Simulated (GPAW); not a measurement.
# PrTe (Fm-3m) in GPAW: settings compared, part 2 of 2

GPAW 26.7.0. Earlier steps stand in the parts before.

### Step 3. Equation of state, C09-vdW, collinear spin, ferromagnetic start

File run.py:

```python
from ase import Atoms
from ase.eos import EquationOfState
from ase.io import Trajectory
from ase.units import GPa
from gpaw import GPAW, PW

atoms = Atoms(['Pr', 'Te'],
              cell=[[0.0, 3.1586, 3.1586],
                    [3.1586, 0.0, 3.1586],
                    [3.1586, 3.1586, 0.0]],
              scaled_positions=[[0.0, 0.0, 0.0],
                                [0.5, 0.5, 0.5]],
              pbc=True)
atoms.set_initial_magnetic_moments([2.0, 0.0])

traj = Trajectory('eos.traj', 'w')
volumes, energies = [], []
for x in [0.94, 0.96, 0.98, 1.0, 1.02, 1.04, 1.06]:
    a = atoms.copy()
    a.set_cell(atoms.cell * x**(1 / 3), scale_atoms=True)
    calc = GPAW(mode=PW(800),
                xc={'name': 'C09-vdW', 'backend': 'libvdwxc'},
                kpts={'size': (6, 6, 6), 'gamma': True},
                occupations={'name': 'fermi-dirac', 'width': 0.05},
                nbands=22,
                convergence={'density': 1e-05, 'energy': 1e-05},
                maxiter=150,
                txt=f'eos-{x:.2f}.txt')
    a.calc = calc
    energies.append(a.get_potential_energy(force_consistent=True))
    volumes.append(a.get_volume())
    calc.write(f'eos-{x:.2f}.gpw')
    traj.write(a)
    print(f'{x:.2f} {volumes[-1]:10.4f} A^3 {energies[-1]:14.6f} eV', flush=True)

v0, e0, B = EquationOfState(volumes, energies, eos='birchmurnaghan').fit()
print(f'V0 = {v0:.4f} A^3, E0 = {e0:.6f} eV, B0 = {B / GPa:.2f} GPa')
```

Potentials or basis: GPAW PAW data sets (gpaw-data 1.2.1), pw.

Started as:

```console
$ OMP_NUM_THREADS=1 python run.py
```

The log of the run:

```text
__  _  _
 | _ |_)|_||  |
 |__||  | ||/\| - 26.7.0

Input parameters:
  mode=PW(ecut=800.0),
  convergence={'density': 1e-05, 'energy': 1e-05},
  kpts=MonkhorstPack(size=(6, 6, 6), gamma=True),
  maxiter=150,
  nbands=22,
  occupations=Occupations(name='fermi-dirac', width=0.05),
  xc=XC(name='C09-vdW', backend='libvdwxc')

Diagonalizing LCAO Hamiltonian
Converting LCAO to pw mode

                Te

       Pr

Atoms  # Å, Bohr magnetons
|   | symbol |        x |        y |        z |    initial magnetic moments |
|---|--------|----------|----------|----------|-----------------------------|
| 0 |     Pr | 0.000000 | 0.000000 | 0.000000 | ( 0.0000,  0.0000,  2.0000) |
| 1 |     Te | 3.094121 | 3.094121 | 3.094121 | ( 0.0000,  0.0000,  0.0000) |

Unit cell  # Å
| periodic |        x |        y |        z |  lengths |    angles |
|----------|----------|----------|----------|----------|-----------|
|      yes | 0.000000 | 3.094121 | 3.094121 | 4.375747 | 60.000000 |
|      yes | 3.094121 | 0.000000 | 3.094121 | 4.375747 | 60.000000 |
|      yes | 3.094121 | 3.094121 | 0.000000 | 4.375747 | 60.000000 |

Number of symmetries: 48
Symmetry operations  # r_c * U_cc + t_c -> r_c
|    | kind |            matrix            |
|----|------|------------------------------|
|  0 |  σ   |  1, 0, 0,  1, 0,-1,  1,-1, 0 |
[... 189 lines left out ...]
|iter:   1| |  110.597154 | +0.41 |       |  +2.0026|
|iter:   2| |  114.831250 | -1.34 | -0.48 |  +1.9162|
|iter:   3| |   98.831655 | +0.63 | -0.55 |  +1.2299|
|iter:   4| |  118.131434 | -0.20 | -0.05 |  +1.5701|
|iter:   5| |  117.995201 | -1.47 | -1.00 |  +1.7438|
|iter:   6| |  118.095349 | -2.40 | -1.22 |  +1.9709|
|iter:   7| |  118.076039 | -3.59 | -1.38 |  +2.2117|
|iter:   8| |  118.086536 | -3.15 | -1.63 |  +2.3092|
|iter:   9| |  118.092264 | -3.48 | -1.84 |  +2.4328|
|iter:  10| |  118.092349 | -4.40 | -2.37 |  +2.4835|
|iter:  11| |  118.092316c| -5.50 | -2.94 |  +2.4941|
|iter:  12| |  118.092314c| -6.42 | -3.55 |  +2.4981|
|iter:  13| |  118.092306c| -7.26 | -3.81 |  +2.5007|
|iter:  14| |  118.092305c| -7.75c| -4.28 |  +2.5006|
|iter:  15| |  118.092305c| -8.37c| -4.90 |  +2.5007|
|iter:  16| |  118.092305c| -8.60c| -5.52c|  +2.5007|

Converged in 16 steps
Energy contributions relative to reference atoms: (reference = -436150.230623)

Energy contributions:
  Kinetic:         -20.337827
  Coulomb:          14.600460
  Zero:              1.675738
  External:          0.000000
  Xc:              122.223481
  Entropy:          -0.139094
  Spinorbit:         0.000000
  ----------------------------
  Free energy:     118.022758
  Extrapolated:    118.092305

dipole moment: (-38.554835, -38.554835, -38.554835)  # |e|*Ang

Total magnetic moment: (0.000000, 0.000000, 2.500732)

Local magnetic moments
|        x |        y |         z |
|----------|----------|-----------|
| 0.000000 | 0.000000 |  2.168973 |  # Pr   0
| 0.000000 | 0.000000 | -0.030083 |  # Te   1

Fermi level: 9.735
Eigenvalues  # (at kpt = [0.000, 0.000, 0.000])
| band index |      eig [eV] | occ [0-1] |      eig [eV] | occ [0-1] |
|------------|---------------|-----------|---------------|-----------|
|          0 |       -26.355 |     1.000 |       -25.271 |     1.000 |
|          1 |        -8.396 |     1.000 |        -7.556 |     1.000 |
|          2 |        -8.396 |     1.000 |        -7.556 |     1.000 |
|          3 |        -8.396 |     1.000 |        -7.556 |     1.000 |
|          4 |        -2.648 |     1.000 |        -2.603 |     1.000 |
|          5 |         7.618 |     1.000 |         7.825 |     1.000 |
[... 8 lines left out ...]
|         14 |         9.927 |     0.021 |        11.358 |     0.000 |
|         15 |        10.533 |     0.000 |        11.358 |     0.000 |
|        ... |               |           |               |           |
|         21 |        15.667 |     0.000 |        16.112 |     0.000 |

No gap
No difference between direct/indirect transitions
# Writing to eos-0.94.gpw (mode='')
```

eos-0.98.txt:

```text
SCF iterations
|iter     | |      energy | eigst |  dens |  magmom |
|---------|-|-------------|-------|-------|---------|
|iter:   1| |  110.686639 | +0.41 |       |  +2.0026|
|iter:   2| |  114.992819 | -1.34 | -0.47 |  +1.9161|
|iter:   3| |   98.342211 | +0.63 | -0.55 |  +1.2630|
|iter:   4| |  118.084830 | -0.20 | -0.05 |  +1.5832|
[... 47 lines left out ...]
|          5 |         7.148 |     1.000 |         7.337 |     1.000 |
[... 8 lines left out ...]
|         14 |         9.490 |     0.019 |        10.929 |     0.000 |
|         15 |        10.005 |     0.000 |        10.929 |     0.000 |
|        ... |               |           |               |           |
|         21 |        15.130 |     0.000 |        15.600 |     0.000 |

No gap
No difference between direct/indirect transitions
# Writing to eos-0.98.gpw (mode='')
```

It took 9.6 min on 1 thread of Arm Neoverse V1, shared host; peak memory 0.8 GiB.

Results:

```
Equilibrium volume                      : 31.32 Å³/atom
Bulk modulus                            : 51 GPa
Pressure derivative of the bulk modulus : 3.5 (rough: it moves with the points fitted)
```

Energy against volume, from the lowest point:
```
volume (Å³/atom)  energy (meV/atom)
          29.622              15.75
          30.252               5.98
          30.882               0.81
          31.513               0.00
          32.143               3.14
          32.773               9.85
          33.403              19.79
```

Caveat: one-centre terms of the f shell are cut off; the magnetic or orbital state may not be the lowest; the PAW data sets were made with another functional, which shifts forces and pressure a little; spin-orbit coupling is left out, which moves the levels of the heavy elements; without U or exact exchange the f levels are misplaced, which can close gaps and shift moments and volumes. The state reached can hang on the start; a lower one may exist.
